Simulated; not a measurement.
# ZrO2: field gradients as cell or settings change, part 2 of 4

More tests of how the quadrupolar parameters of ZrO2 respond to changes of cell, atoms or settings. The cell is a measured structure from the Crystallography Open Database (COD). Planned: ions relaxed at fixed cell; a check of xc; functional r2SCAN at the relaxed positions; a check of xc_grid.

DFT, PBE, plane-wave PAW, default files, scalar-relativistic, frozen cores, as far as a step names no other. Earlier steps stand in the parts before.

## 3. Settings changed: hamiltonian.xc = pbesol

The input, input.yaml:

```yaml
crystal:
  lattice:
    - [5.14204, 0.0, 0.0]
    - [0.0, 5.20869, 0.0]
    - [-0.8464447908, 0.0, 5.241990369]
  atoms:
    - { symbol: Zr, position: [0.2751, 0.0386, 0.209] }
    - { symbol: Zr, position: [0.7249, 0.5386, 0.291] }
    - { symbol: Zr, position: [0.7249, 0.9614, 0.791] }
    - { symbol: Zr, position: [0.2751, 0.4614, 0.709] }
    - { symbol: O, position: [0.0734, 0.3354, 0.3421] }
    - { symbol: O, position: [0.9266, 0.8354, 0.1579] }
    - { symbol: O, position: [0.9266, 0.6646, 0.6579] }
    - { symbol: O, position: [0.0734, 0.1646, 0.8421] }
    - { symbol: O, position: [0.4506, 0.7581, 0.4795] }
    - { symbol: O, position: [0.5494, 0.2581, 0.0205] }
    - { symbol: O, position: [0.5494, 0.2419, 0.5205] }
    - { symbol: O, position: [0.4506, 0.7419, 0.9795] }
kpoints:
  mp_grid: { grid: [6, 6, 6] }
scf:
  occupations: { method: fermi_dirac, width: 0.02 }
hamiltonian:
  xc: pbesol
  pseudopotentials: { kind: paw, frozen_core: stored }
output:
  forces: true
  stress: true
  populations: true
  efg: { quadrupole_moments_barn: { Zr: -0.176, O: -0.02558 } }
  write_density: true
  write_potential: true
  elf: true
  volumetric_format: npy
```

The run is started by

```sh
> dft run input.yaml --threads 4 --pin off --max-ram 8192MiB --backend cpu --events-out ev --progress --plain --runs-dir out
```

The log of the run:

```text
Warning: <dir> the record states the generating functional pbe (its physics header spells it `PBE`), which answers neither for hamiltonian.xc's functional nor for the pbesol family's, and the run keeps its frozen core as the file was made (hamiltonian.pseudopotentials.frozen_core says where one is remade) — results may be inconsistent (PPs are generated against a specific XC)
Warning: <dir> the record states the generating functional pbe (its physics header spells it `PBE`), which answers neither for hamiltonian.xc's functional nor for the pbesol family's, and the run keeps its frozen core as the file was made (hamiltonian.pseudopotentials.frozen_core says where one is remade) — results may be inconsistent (PPs are generated against a specific XC)
Warning: RAYON_NUM_THREADS=4 ignored (pool sized by the plan → 4); use --threads N
Zr: output.efg is read without spin–orbit coupling, which moves field gradients at and beside such atoms by some per cent and up to a factor of two; PAW files take it under magnetization.noncollinear and magnetization.spin_orbit
Engine: dft, x86_64-unknown-linux-gnu
Pseudopotentials: kind: paw
Pseudopotential: Zr, paw, valence charge 12, recommended cutoff 420 eV (normal), Zr.paw
Pseudopotential: O, paw, valence charge 6, recommended cutoff 420 eV (normal), O.paw
Functional definition: PBEsol
  exchange = pbesol_x
  correlation = pbesol_c
Crystal: 12 atoms, lattice volume = 140.398 Å³
Basis set: ecut = 420 eV, 2747 PW (Γ), exchange–correlation on 72×72×72 points (8 copies of the dense FFT grid, shifted against one another)
Bands: 60, of which v1, the nominal top of the filled ones, is band 48 counted from 1 (47 counted from 0)
Symmetry: 4 space group operations
Space group: P21/c (ITA 14), of the structure as read, at distance tolerance 5.2e-5 Å
k-points: 80 of 216
Non-local potential: Zr, projectors of the file, l = 0: 3, l = 1: 2, l = 2: 2, l = 3: 2
Non-local potential: O, projectors of the file, l = 0: 2, l = 1: 2, l = 2: 1
PAW form: soft (Blöchl's): semilocal exchange-correlation on the pseudo side does not see the compensation charge
PAW frozen core: Zr, as the file was generated: the input asks for it (`frozen_core: stored`)
PAW frozen core: O, as the file was generated: the input asks for it (`frozen_core: stored`)
PAW one-centre angular grid: Zr, 590 points (default); XC on 64 Gauss nodes
PAW one-centre angular grid: O, 110 points (default); XC on 64 Gauss nodes
Initial density: superposition of atomic densities (neutral atoms: chi_scale 0, normalization atom), corrected by the library's trained network
Initial wavefunctions: pseudopotential atomic-orbital guess
Functional: x = pbesol(κ = 0.804, μ = 0.12345679012345678), c = pbesol(β = 0.046)
SCF iter   1: F=—  HF=-21023.154717 eV  |F-HF|=—  |Δ(HF+E_count)|=         —  Δρ=1.87e-2  dr2=3.93e-1  ethr=1.77e-3  ⟨swp⟩=5.2  Hψ=17934  notcnv=0  defer=22
preconditioner: auto → Resta (q_TF=auto, 2.561 Å⁻¹)  ε∞=4.2  [insulator: Δε(μ)=3.486 eV  Ē_g=16.561 eV  σ=0.020 eV  W_gap=1.00  n_scr=34 (ndim 8)  ℏωp=29.4 eV  f_vac=0.026  D(μ)=0.00/eV (n_scr^D=0)  ε∞_Penn≈4.2]
SCF iter   2: F=—  HF=-21023.064630 eV  |F-HF|=—  |Δ(HF+E_count)|=   9.01e-2  Δρ=4.89e-3  dr2=2.21e-2  ethr=4.09e-4  ⟨swp⟩=2.0  Hψ=8345  notcnv=0  defer=460
SCF iter   3: F=—  HF=-21023.060373 eV  |F-HF|=—  |Δ(HF+E_count)|=   4.26e-3  Δρ=1.81e-3  dr2=2.87e-3  ethr=2.30e-5  ⟨swp⟩=2.0  Hψ=7113  notcnv=0  defer=460
SCF iter   4: F=—  HF=-21023.060488 eV  |F-HF|=—  |Δ(HF+E_count)|=   1.15e-4  Δρ=3.09e-4  dr2=1.35e-4  ethr=2.99e-6  ⟨swp⟩=2.0  Hψ=8360  notcnv=0  defer=460
SCF iter   5: F=—  HF=-21023.060526 eV  |F-HF|=—  |Δ(HF+E_count)|=   3.78e-5  Δρ=2.51e-4  dr2=7.88e-5  ethr=1.40e-7  ⟨swp⟩=2.0  Hψ=6900  notcnv=0  defer=460
SCF iter   6: F=—  HF=-21023.060502 eV  |F-HF|=—  |Δ(HF+E_count)|=   2.41e-5  Δρ=4.27e-5  dr2=2.37e-6  ethr=8.21e-8  ⟨swp⟩=2.0  Hψ=6580  notcnv=0  defer=460
SCF iter   7: F=—  HF=-21023.060503 eV  |F-HF|=—  |Δ(HF+E_count)|=   1.63e-6  Δρ=1.06e-5  dr2=1.95e-7  ethr=2.47e-9  ⟨swp⟩=2.0  Hψ=6260  notcnv=0  defer=460
SCF iter   8: F=-21023.060503 eV  HF=-21023.060503 eV  |F-HF|=4.67e-9  |Δ(HF+E_count)|=   1.64e-7  Δρ=2.46e-6  dr2=8.95e-9  ethr=1.04e-10  ⟨swp⟩=14.7  Hψ=31586  notcnv=0
SCF 1 converged in 8 iterations: F = -21023.060503 eV  dr2 = 8.95e-9
SCF converged after 8 iterations
Free energy (F): -21023.060503 eV
Harris-Foulkes:  -21023.060503 eV  (|F-HF|=4.67e-9)
Internal energy: -21023.060503 eV  (E = F + TS)
E sigma→0 (E₀):  -21023.060503 eV
Fermi energy:    12.211474 eV
--- Per-component energies (eV) ---
  E_band       = -368.060886
  E_kinetic    = 2743.387983
  E_local      = -5051.118368  (includes V_loc(G=0)·N_el)
  E_nonlocal   = 683.803701
  E_hartree    = 1690.551168
  E_xc         = -1233.137354
  E_vxc        = -1520.397741  (∫ρ·V_xc dr)
  E_paw        = -12814.070843  (= ΣΔE_a)
  E_vpaw       = -604.859862  (= ΣTr[D̂ρ^β])
  E_aug_tail   = 0.019829  (compensation charges beyond the density's cutoff)
  E_ewald      = -7042.496619
  E_smearing   = -0.000000  (= −TS)
  E_closure    = 0.000000  (closes the sum)
  Σ components = -21023.060503   (vs F -21023.060503, Δ=0.00e0)
--- Forces (eV/Å), atoms counted from 1 ---
  atom   1  Zr     0.24831976     0.14470461     0.06284275
  atom   2  Zr    -0.24831976     0.14470461    -0.06284275
  atom   3  Zr    -0.24831976    -0.14470461    -0.06284275
  atom   4  Zr     0.24831976    -0.14470461     0.06284275
  atom   5  O     -0.21889999     0.11136218    -0.00635515
  atom   6  O      0.21889999     0.11136218     0.00635515
  atom   7  O      0.21889999    -0.11136218     0.00635515
  atom   8  O     -0.21889999    -0.11136218    -0.00635515
  atom   9  O     -0.07538644    -0.04557859    -0.03063116
  atom  10  O      0.07538644    -0.04557859     0.03063116
  atom  11  O      0.07538644     0.04557859     0.03063116
  atom  12  O     -0.07538644     0.04557859    -0.03063116
  max |Σ_I F_I| component: 2.78e-17 eV/Å
--- Stress (GPa, compression-positive) ---
       -0.955122       0.000000      -0.055926
        0.000000      -0.972381       0.000000
       -0.055926       0.000000      -1.586592
  P = ⅓ Tr σ = -1.1714 GPa (-11.714 kbar)
--- PAW observables at the nuclei: V_zz in 10²¹ V/m², potentials from the cell's mean, atoms counted from 1 ---
  atom   1  Zr V_zz =    +5.543182   η = 0.2587   by run symmetry: allowed   C_q = -23.5899 MHz
            electrostatic potential = -5925.523353 V   contact ρ = none
  atom   2  Zr V_zz =    +5.543182   η = 0.2587   by run symmetry: allowed   C_q = -23.5899 MHz
            electrostatic potential = -5925.523353 V   contact ρ = none
  atom   3  Zr V_zz =    +5.543182   η = 0.2587   by run symmetry: allowed   C_q = -23.5899 MHz
            electrostatic potential = -5925.523353 V   contact ρ = none
  atom   4  Zr V_zz =    +5.543182   η = 0.2587   by run symmetry: allowed   C_q = -23.5899 MHz
            electrostatic potential = -5925.523353 V   contact ρ = none
  atom   5  O  V_zz =    +1.116782   η = 0.4064   by run symmetry: allowed   C_q = -0.6908 MHz
            electrostatic potential = -627.284566 V   contact ρ = none
  atom   6  O  V_zz =    +1.116782   η = 0.4064   by run symmetry: allowed   C_q = -0.6908 MHz
            electrostatic potential = -627.284566 V   contact ρ = none
  atom   7  O  V_zz =    +1.116782   η = 0.4064   by run symmetry: allowed   C_q = -0.6908 MHz
            electrostatic potential = -627.284566 V   contact ρ = none
  atom   8  O  V_zz =    +1.116782   η = 0.4064   by run symmetry: allowed   C_q = -0.6908 MHz
            electrostatic potential = -627.284566 V   contact ρ = none
  atom   9  O  V_zz =    +1.142308   η = 0.5193   by run symmetry: allowed   C_q = -0.7065 MHz
            electrostatic potential = -626.854604 V   contact ρ = none
  atom  10  O  V_zz =    +1.142308   η = 0.5193   by run symmetry: allowed   C_q = -0.7065 MHz
            electrostatic potential = -626.854604 V   contact ρ = none
  atom  11  O  V_zz =    +1.142308   η = 0.5193   by run symmetry: allowed   C_q = -0.7065 MHz
            electrostatic potential = -626.854604 V   contact ρ = none
  atom  12  O  V_zz =    +1.142308   η = 0.5193   by run symmetry: allowed   C_q = -0.7065 MHz
            electrostatic potential = -626.854604 V   contact ρ = none
--- Band table (eV; the first three rows and the last of 80) ---
  k-point 0: bands = ["-36.9459", "-36.8829", "-36.8733", "-36.8730", "-15.6638", "-15.5994", "-15.5860", "-15.2394", "-15.1513", "-15.1008", "-15.0368", "-15.0013", "-14.9611", "-14.9273", "-14.8874", "-14.8041", "-7.1216", "-6.1221", "-5.9230", "-5.8311", "-5.3172", "-5.2286", "-4.9909", "-4.8700", "5.3261", "5.3428", "5.8380", "5.9736", "5.9808", "6.3444", "7.1694", "7.2975", "7.5465", "7.7908", "7.8229", "7.9051", "8.5496", "8.5825", "8.6300", "8.6607", "8.8177", "9.2442", "9.3300", "9.5849", "9.7791", "9.9579", "10.2153", "10.3730", "14.3624", "14.7742", "15.0706", "15.3106", "15.3779", "15.8693", "15.9741", "16.2353", "16.2983", "16.8587", "16.8776", "16.9455"]
  k-point 1: bands = ["-36.9415", "-36.8863", "-36.8739", "-36.8735", "-15.6373", "-15.5732", "-15.5442", "-15.2714", "-15.1925", "-15.0777", "-15.0318", "-15.0181", "-14.9640", "-14.9260", "-14.8938", "-14.8507", "-7.0069", "-6.0863", "-5.9118", "-5.8040", "-5.3555", "-5.2844", "-5.0577", "-4.8992", "5.4057", "5.4611", "5.9009", "6.0339", "6.1682", "6.4336", "7.0801", "7.2872", "7.4866", "7.6248", "7.8328", "8.0077", "8.2568", "8.4625", "8.6373", "8.8016", "8.8438", "9.0815", "9.2454", "9.6192", "9.6872", "9.9297", "10.1254", "10.2799", "14.4119", "14.7698", "14.9056", "15.2848", "15.5864", "15.8662", "16.1117", "16.1809", "16.4262", "16.6388", "16.9596", "17.1682"]
  k-point 2: bands = ["-36.9296", "-36.8973", "-36.8745", "-36.8738", "-15.5605", "-15.5053", "-15.4349", "-15.3288", "-15.3018", "-15.0869", "-15.0286", "-15.0201", "-14.9811", "-14.9485", "-14.9186", "-14.9095", "-6.6979", "-5.9931", "-5.9247", "-5.8711", "-5.3985", "-5.3107", "-5.2089", "-5.0033", "5.5946", "5.8196", "6.0157", "6.2113", "6.6047", "6.7460", "6.8531", "7.0776", "7.0928", "7.7170", "7.7646", "7.9093", "8.1220", "8.1736", "8.4908", "8.6658", "8.9132", "8.9876", "9.1019", "9.4729", "9.8310", "9.8633", "9.9021", "10.0630", "14.5114", "14.7642", "14.8240", "15.0852", "15.8427", "15.8687", "16.3119", "16.3138", "16.4575", "16.4897", "17.0379", "17.3403"]
  k-point 79: bands = ["-36.9025", "-36.9025", "-36.8849", "-36.8849", "-15.6268", "-15.6268", "-15.5646", "-15.5646", "-15.0259", "-15.0259", "-14.9640", "-14.9640", "-14.9473", "-14.9473", "-14.8678", "-14.8678", "-6.4138", "-6.4138", "-6.1391", "-6.1391", "-5.1315", "-5.1315", "-5.0010", "-5.0010", "6.0610", "6.0610", "6.3675", "6.3675", "6.5531", "6.5531", "6.9882", "6.9882", "7.6763", "7.6763", "7.8157", "7.8157", "8.1700", "8.1700", "8.3109", "8.3109", "8.9487", "8.9487", "9.1860", "9.1860", "9.3686", "9.3686", "9.7221", "9.7221", "14.5753", "14.5753", "15.0331", "15.0331", "15.3725", "15.3725", "15.6983", "15.6983", "16.6167", "16.6167", "16.6351", "16.6351"]
--- Löwdin populations: 12 sites ---
  site symbol       q [e]
     0     Zr     10.5940
     1     Zr     10.5940
     2     Zr     10.5940
     3     Zr     10.5940
     4      O      6.6271
     5      O      6.6271
     6      O      6.6271
     7      O      6.6271
     8      O      6.6746
     9      O      6.6746
    10      O      6.6746
    11      O      6.6746
  spilling = 0.004348 (of n_electrons = 96.000000)
```

It took 5.5 s on 4 threads of AMD EPYC 9R45 (Zen 5), shared host; peak memory 0.87 GiB.

At the end: gap on the mesh 3.67 eV, largest force 0.294 eV/Å, pressure -1.2 GPa.

Against step 1 (V_zz in 10²¹ V/m²):

```tsv
site	atoms	V_zz, PBE, rigid cores	V_zz, xc pbesol	η, PBE, rigid cores	η, xc pbesol
Zr	1, 2, 3, …	5.59	5.54	0.26	0.26
O5	5, 6, 7, …	1.21	1.12	0.47	0.41
O9	9, 10, 11, …	1.11	1.14	0.59	0.52
```

The sizes of the gradients above 0.15 moved by 2.9 % in the median, 8 % at the site that moves most (small gradients counted from 0.15; O5, 1.21 to 1.12).

[end of part 2 of 4]
